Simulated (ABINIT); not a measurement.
# BaFeO3 (Pm-3m) in ABINIT: band structure with PBEsol

Aim: the band structure of BaFeO3 with PBEsol.

Everything below comes from runs of ABINIT 10.8.3 (patched build). Logs are shortened: lines on timing, memory, paths and dates and some standing lists are left out, and cuts for length are marked. The log counts tension as positive stress, the text compression.

**1. The crystal as given**

Symmetry: Pm-3m, No. 221, cubic system. The conventional cell has a = 4.020 Å, b = 4.020 Å, c = 4.020 Å, α = 90.00°, β = 90.00°, γ = 90.00°. Around Ba (site symmetry m-3m) lie 12 O at 2.84 Å. Around Fe (site symmetry m-3m) lie 6 O at 2.01 Å. O (site symmetry 4/mmm) is surrounded by 2 Fe at 2.01 Å.

**2. Band structure, PBEsol, collinear spin, ferromagnetic start**

run.abi reads:

```
# Datasets: ground state, then fixed potential
ndtset 2

# Pseudopotentials
pp_dirpath "./"
pseudos "Ba.GGA_PBE-JTH.xml, Fe.GGA_PBE-JTH.xml, O.GGA_PBE-JTH.xml"

# Structure
acell 3*1.0 Angstrom
rprim
     4.0200000000     0.0000000000     0.0000000000
     0.0000000000     4.0200000000     0.0000000000
     0.0000000000     0.0000000000     4.0200000000
ntypat 3
znucl 56 26 8
natom 5
typat 1 2 3 3 3
xcart
     0.0000000000     0.0000000000     0.0000000000
     2.0100000000     2.0100000000     2.0100000000
     2.0100000000     0.0000000000     2.0100000000
     0.0000000000     2.0100000000     2.0100000000
     2.0100000000     2.0100000000     0.0000000000 Angstrom

# Plane-wave basis
ecut 26.0
pawecutdg 48.0
pawxcdev 0

# Exchange and correlation
ixc -116133

# Bands and occupations
occopt 3
tsmear 0.05 eV

# Spin
nsppol 2
spinat
     0.0000000000     0.0000000000     0.0000000000
     0.0000000000     0.0000000000     3.0000000000
     0.0000000000     0.0000000000     0.0000000000
     0.0000000000     0.0000000000     0.0000000000
     0.0000000000     0.0000000000     0.0000000000

# SCF cycle
nstep 100

# Output
iomode 3
prtwf 0
prteig 0
prtebands 0
enunit 1
prtden1 1
prtvha1 1
prtvclmb1 1
prtpot1 1

# Dataset 1
kptopt1 1
ngkpt1 5 5 5
nshiftk1 1
shiftk1 0.0 0.0 0.0
nband1 28
tolvrs1 1.0e-9

# Dataset 2: bands along G-X-M-G-R-X
iscf2 -2
getden2 1
nband2 34
nbdbuf2 4
tolwfr2 1.0e-11
kptopt2 -5
ndivsm2 5
prteig2 1
kptbounds2
     0.0000000000     0.0000000000     0.0000000000
     0.0000000000     0.5000000000     0.0000000000
     0.5000000000     0.5000000000     0.0000000000
     0.0000000000     0.0000000000     0.0000000000
     0.5000000000     0.5000000000     0.5000000000
     0.0000000000     0.5000000000     0.0000000000
```

Potentials or basis: JTH PAW PBE v2.0.

On the command line:

```bash
$ abinit run.abi > log 2>&1
```

run.abo:

```text
.Version 10.8.3 of ABINIT
 DATASET    1 : space group Pm -3 m (#221); Bravais cP (primitive cubic)
================================================================================
 Values of the parameters that define the memory need for DATASET  1.
     intxc =       0    ionmov =       0      iscf =      17    lmnmax =      18
     lnmax =       6     mgfft =      36  mpssoang =       3    mqgrid =    3001
     natom =       5  nloc_mem =       2    nspden =       2   nspinor =       1
    nsppol =       2      nsym =      48    n1xccc =       1    ntypat =       3
    occopt =       3   xclevel =       2
       mpw =        2794          nfft =       46656          nkpt =          10
 PAW method is used; the additional fine FFT grid is defined by:
   mgfftf=        48    nfftf =    110592
================================================================================
================================================================================

 DATASET    2 : space group Pm -3 m (#221); Bravais cP (primitive cubic)
================================================================================
 Values of the parameters that define the memory need for DATASET  2.
     intxc =       0    ionmov =       0      iscf =      -2    lmnmax =      18
     lnmax =       6     mgfft =      36  mpssoang =       3    mqgrid =    3001
     natom =       5  nloc_mem =       2    nspden =       2   nspinor =       1
    nsppol =       2      nsym =      48    n1xccc =       1    ntypat =       3
    occopt =       3   xclevel =       2
       mpw =        2805          nfft =       46656          nkpt =          34
 PAW method is used; the additional fine FFT grid is defined by:
   mgfftf=        48    nfftf =    110592
================================================================================
================================================================================

--------------------------------------------------------------------------------
------------- Echo of variables that govern the present computation ------------
--------------------------------------------------------------------------------
 -outvars: echo values of preprocessed input variables --------
            acell      1.8897261259E+00  1.8897261259E+00  1.8897261259E+00 Bohr
              amu      1.37327000E+02  5.58470000E+01  1.59994000E+01
             ecut      2.60000000E+01 Hartree
           enunit           1
           getden1          0
           getden2          1
             iscf1         17
             iscf2         -2
              ixc     -116133
           jdtset        1    2
           kptopt1          1
           kptopt2         -5
         kptrlatt        5    0    0      0    5    0      0    0    5
          kptrlen1     3.79834951E+01
          kptrlen2     3.00000000E+01
            natom           5
            nband1         28
            nband2         34
           nbdbuf1          0
           nbdbuf2          4
           ndtset           2
           ndivsm1          0
           ndivsm2          5
            ngfft          36      36      36
          ngfftdg          48      48      48
             nkpt1         10
             nkpt2         34
           nspden           2
           nsppol           2
            nstep         100
             nsym          48
           ntypat           3
           occopt           3
        pawecutdg      4.80000000E+01 Hartree
         pawxcdev           0
        prtebands           0
           prteig1          0
           prteig2          1
           prtpot1          1
           prtpot2          0
         prtvclmb1          1
         prtvclmb2          0
           prtvha1          1
           prtvha2          0
            prtwf           0
            rprim      4.0200000000E+00  0.0000000000E+00  0.0000000000E+00
                       0.0000000000E+00  4.0200000000E+00  0.0000000000E+00
                       0.0000000000E+00  0.0000000000E+00  4.0200000000E+00
           shiftk1     0.00000000E+00  0.00000000E+00  0.00000000E+00
           shiftk2     5.00000000E-01  5.00000000E-01  5.00000000E-01
          spgroup         221
           spinat      0.0000000000E+00  0.0000000000E+00  0.0000000000E+00
[... 1179 lines left out ...]
 Radius=ratsph(iatom), smearing ratsm=  0.0000. Diff(up-dn)=approximate z local magnetic moment.
    Atom    Radius    up_density   dn_density  Total(up+dn)  Diff(up-dn)
    1 Ba   2.31519     3.268706     3.256820      6.525527     0.011886
    2 Fe   2.11532     8.600033     5.496367     14.096400     3.103666
    3  O   1.41465     2.296638     2.147183      4.443821     0.149454
    4  O   1.41465     2.296638     2.147183      4.443821     0.149454
    5  O   1.41465     2.296638     2.147183      4.443821     0.149454
 ------------------------------------------------------------------------------------------------------------
  Sum:                18.758653    15.194738     33.953391     3.563916
 Total magnetization (from the atomic spheres):                3.563916
 Total magnetization (exact up - dn):                          3.758391

================================================================================

 ----iterations are completed or convergence reached----

 Mean square residual over all n,k,spin=   52.824E-13; max=  99.964E-13
 reduced coordinates (array xred) for    5 atoms
       0.000000000000      0.000000000000      0.000000000000
       0.500000000000      0.500000000000      0.500000000000
       0.500000000000      0.000000000000      0.500000000000
       0.000000000000      0.500000000000      0.500000000000
       0.500000000000      0.500000000000      0.000000000000

 cartesian coordinates (angstrom) at end:
    1      0.00000000000000     0.00000000000000     0.00000000000000
    2      2.01000000000000     2.01000000000000     2.01000000000000
    3      2.01000000000000     0.00000000000000     2.01000000000000
    4      0.00000000000000     2.01000000000000     2.01000000000000
    5      2.01000000000000     2.01000000000000     0.00000000000000
 length scales=  1.889726125908  1.889726125908  1.889726125908 bohr
              =  1.000000000000  1.000000000000  1.000000000000 angstroms
 Eigenvalues (   eV  ) for nkpt=  34  k points, SPIN UP:
 kpt#   1, nband= 34, wtk=  1.00000, kpt=  0.0000  0.0000  0.0000 (reduced coord)
 -86.07861  -52.17434  -52.17434  -52.17434  -21.25608  -13.86922  -12.85725  -12.85725
  -6.44709   -6.44709   -6.44709    0.09596    0.09596    0.09596    0.28141    0.28141
   0.28141    1.33151    1.33151    2.12647    2.12647    2.12647    2.98841    2.98841
   2.98841    8.47207    8.47207    9.73108   11.48966   11.48966   11.48966   13.70345
  19.19237   19.19238
 kpt#   2, nband= 34, wtk=  1.00000, kpt=  0.0000  0.1000  0.0000 (reduced coord)
 -86.07860  -52.17446  -52.17434  -52.17434  -21.24554  -13.86979  -12.88018  -12.85408
  -6.42893   -6.42893   -6.40722   -0.28116    0.05648    0.05648    0.23871    0.23871
   0.28330    1.33164    1.54410    2.04206    2.15718    2.15718    2.97146    2.97146
   2.99437    8.65042    8.66883    9.96818   11.51199   11.63472   11.63472   13.84219
  19.13208   19.21473
 kpt#   3, nband= 34, wtk=  1.00000, kpt=  0.0000  0.2000  0.0000 (reduced coord)
 -86.07860  -52.17475  -52.17432  -52.17432  -21.21765  -13.87994  -12.92888  -12.84578
  -6.38039   -6.38039   -6.30436   -0.93299   -0.03768   -0.03768    0.12013    0.12013
   0.28822    1.33202    1.65112    1.83675    2.22365    2.22365    2.94456    2.94456
   3.14169    9.11602    9.20906   10.62933   11.57264   12.01285   12.01285   14.20946
[... 172 lines left out ...]
   0.10722    1.56177    1.72970    1.81135    2.22165    2.75869    3.00233    3.11359
   4.41312   10.78955   11.32002   12.35879   12.37974   12.44623   14.16312   15.85247
  16.06247   17.29141
 kpt#  33, nband= 34, wtk=  1.00000, kpt=  0.0714  0.5000  0.0714 (reduced coord)
 -86.07858  -52.17550  -52.17434  -52.17434  -21.13436  -13.93128  -12.99501  -12.83496
  -6.29564   -6.20776   -6.09300   -2.04657   -0.41459   -0.37385   -0.37341   -0.27371
   0.30349    1.37378    1.37558    1.49834    2.21352    2.55053    2.91348    2.99145
   3.96068   10.48433   11.08664   11.89864   12.74508   12.85091   13.59664   15.78107
  15.94572   18.04008
 kpt#  34, nband= 34, wtk=  1.00000, kpt=  0.0000  0.5000  0.0000 (reduced coord)
 -86.07858  -52.17551  -52.17428  -52.17428  -21.14245  -13.97086  -12.97477  -12.82387
  -6.24569   -6.24569   -6.04538   -2.03429   -0.23317   -0.23317   -0.23044   -0.23044
   0.30116    1.20308    1.33473    1.37205    2.30597    2.30597    2.98814    2.98814
   3.73175   10.38315   10.93180   11.74902   13.00040   13.00040   13.26503   15.68226
  15.99813   18.50452
 Eigenvalues (   eV  ) for nkpt=  34  k points, SPIN DOWN:
 kpt#   1, nband= 34, wtk=  1.00000, kpt=  0.0000  0.0000  0.0000 (reduced coord)
 -82.40962  -48.59794  -48.59794  -48.59794  -21.23936  -13.57753  -12.52232  -12.52232
  -6.41832   -6.41832   -6.41832    0.29213    0.29213    0.29213    2.51417    2.51417
   2.51417    3.29914    3.29914    3.29914    3.47122    3.47122    3.47122    4.32996
   4.32996    8.53942    8.53942   10.13247   11.65497   11.65497   11.65497   14.42387
  19.53814   19.53821
 kpt#   2, nband= 34, wtk=  1.00000, kpt=  0.0000  0.1000  0.0000 (reduced coord)
 -82.40961  -48.59811  -48.59794  -48.59794  -21.22915  -13.57858  -12.54861  -12.51903
  -6.40022   -6.40022   -6.37618    0.13694    0.27369    0.27369    2.33333    2.33333
   2.42156    2.99451    3.13830    3.13830    3.47625    3.77494    3.77494    4.33045
   4.63989    8.72791    8.73598   10.37319   11.66480   11.79502   11.79502   14.54814
  19.48602   19.56095
 kpt#   3, nband= 34, wtk=  1.00000, kpt=  0.0000  0.2000  0.0000 (reduced coord)
 -82.40960  -48.59853  -48.59791  -48.59791  -21.20211  -13.58964  -12.60612  -12.51038
  -6.35186   -6.35186   -6.26831   -0.23128    0.21537    0.21537    2.01069    2.01069
   2.19824    2.47721    2.95621    2.95621    3.48947    4.19620    4.19620    4.33153
   5.14786    9.21740    9.27819   11.04579   11.69134   12.15997   12.15997   14.86938
[... 173 lines left out ...]
   6.40814   10.93610   11.40870   12.45626   12.52451   12.55536   14.74196   16.08670
  16.25802   17.69128
 kpt#  33, nband= 34, wtk=  1.00000, kpt=  0.0714  0.5000  0.0714 (reduced coord)
 -82.40958  -48.59962  -48.59794  -48.59794  -21.12142  -13.64140  -12.69611  -12.50053
  -6.26584   -6.18154   -6.05033   -1.06605   -0.02637   -0.01221    1.00392    1.33848
   2.03092    2.06734    2.29525    2.50588    3.74210    4.55910    4.86567    4.89394
   6.07724   10.63927   11.18656   11.93085   12.91597   12.96035   14.16268   15.99861
  16.18222   18.48234
 kpt#  34, nband= 34, wtk=  1.00000, kpt=  0.0000  0.5000  0.0000 (reduced coord)
 -82.40957  -48.59963  -48.59786  -48.59786  -21.12934  -13.68140  -12.67502  -12.48756
  -6.21773   -6.21773   -6.00266   -1.01532   -0.01608   -0.01608    1.55219    1.57371
   1.57371    1.70263    2.58854    2.58854    3.52444    4.33374    4.89466    4.89466
   5.93932   10.54037   11.03302   11.76688   13.11011   13.11011   13.88878   15.90973
  16.23458   18.98753

== END DATASET(S) ==============================================================
================================================================================

 -outvars: echo values of variables after computation  --------
            acell      1.8897261259E+00  1.8897261259E+00  1.8897261259E+00 Bohr
           etotal1    -1.9860660660E+02
            fcart1    -0.0000000000E+00 -0.0000000000E+00 -0.0000000000E+00
                      -0.0000000000E+00 -0.0000000000E+00 -0.0000000000E+00
                      -0.0000000000E+00 -0.0000000000E+00 -0.0000000000E+00
                      -0.0000000000E+00 -0.0000000000E+00 -0.0000000000E+00
                      -0.0000000000E+00 -0.0000000000E+00 -0.0000000000E+00
            rprim      4.0200000000E+00  0.0000000000E+00  0.0000000000E+00
                       0.0000000000E+00  4.0200000000E+00  0.0000000000E+00
                       0.0000000000E+00  0.0000000000E+00  4.0200000000E+00
           strten1     3.9962665361E-04  3.9962665361E-04  3.9962665361E-04
                       0.0000000000E+00  0.0000000000E+00  0.0000000000E+00
           xangst      0.0000000000E+00  0.0000000000E+00  0.0000000000E+00
                       2.0100000000E+00  2.0100000000E+00  2.0100000000E+00
                       2.0100000000E+00  0.0000000000E+00  2.0100000000E+00
                       0.0000000000E+00  2.0100000000E+00  2.0100000000E+00
                       2.0100000000E+00  2.0100000000E+00  0.0000000000E+00
             xred      0.0000000000E+00  0.0000000000E+00  0.0000000000E+00
                       5.0000000000E-01  5.0000000000E-01  5.0000000000E-01
                       5.0000000000E-01  0.0000000000E+00  5.0000000000E-01
                       0.0000000000E+00  5.0000000000E-01  5.0000000000E-01
                       5.0000000000E-01  5.0000000000E-01  0.0000000000E+00
 Calculation completed.
```

Wall time 5.5 min (1 thread of Intel Xeon Platinum 8375C at 2.90GHz (Ice Lake), shared host); peak memory 0.24 GiB.

What came out:

```
Free energy                                           : -5404.3611 eV
Pressure                                              : -11.8 GPa
Band gap on the k mesh                                : none (metal or under the smearing width)
Net moment                                            : 3.76 μB per cell
Site moments                                          : Ba +0.01; Fe +3.10; O +0.15 μB
Valence electrons inside the program's atomic spheres : Ba 6.53; Fe 14.10; O 4.44
```

Levels at the corners of the path, in eV from the Fermi level:
Spin up:
| point | band 20 | band 21 | band 22 | band 23 | band 24 | band 25 | band 26 | band 27 | band 28 | band 29 |
| --- | --- | --- | --- | --- | --- | --- | --- | --- | --- | --- |
| Γ | -1.72 | -1.72 | -1.72 | -0.85 | -0.85 | -0.85 | 4.63 | 4.63 | 5.89 | 7.65 |
| X | -2.47 | -1.54 | -1.54 | -0.85 | -0.85 | -0.11 | 6.54 | 7.09 | 7.91 | 9.16 |
| M | -1.55 | -1.48 | -1.29 | -1.29 | -0.78 | 1.97 | 7.33 | 7.65 | 9.23 | 9.23 |
| Γ | -1.72 | -1.72 | -1.72 | -0.85 | -0.85 | -0.85 | 4.63 | 4.63 | 5.89 | 7.65 |
| R | -0.79 | -0.70 | -0.70 | -0.70 | 1.98 | 1.98 | 6.13 | 6.13 | 6.13 | 9.92 |
| X | -2.47 | -1.54 | -1.54 | -0.85 | -0.85 | -0.11 | 6.54 | 7.09 | 7.91 | 9.16 |
Spin down:
| point | band 18 | band 19 | band 20 | band 21 | band 22 | band 23 |
| --- | --- | --- | --- | --- | --- | --- |
| Γ | -0.54 | -0.54 | -0.54 | -0.37 | -0.37 | -0.37 |
| X | -2.14 | -1.25 | -1.25 | -0.32 | 0.49 | 1.05 |
| M | -1.18 | -1.18 | -0.36 | 0.96 | 0.96 | 1.10 |
| Γ | -0.54 | -0.54 | -0.54 | -0.37 | -0.37 | -0.37 |
| R | -0.28 | -0.28 | -0.28 | 1.41 | 1.41 | 1.41 |
| X | -2.14 | -1.25 | -1.25 | -0.32 | 0.49 | 1.05 |

Caveat: this set's barium file shifts pressures by 1.5 GPa and gaps by 0.1 eV against other sets; the PAW data sets were made with another functional, which shifts forces and pressure a little; spin-orbit coupling is left out, which moves the levels of the heavy elements; a cell with one magnetic atom can't hold antiferromagnetic order, which such compounds often take; semilocal functionals often make such compounds metallic where correlation or magnetic order opens a gap, which also shifts bond lengths.
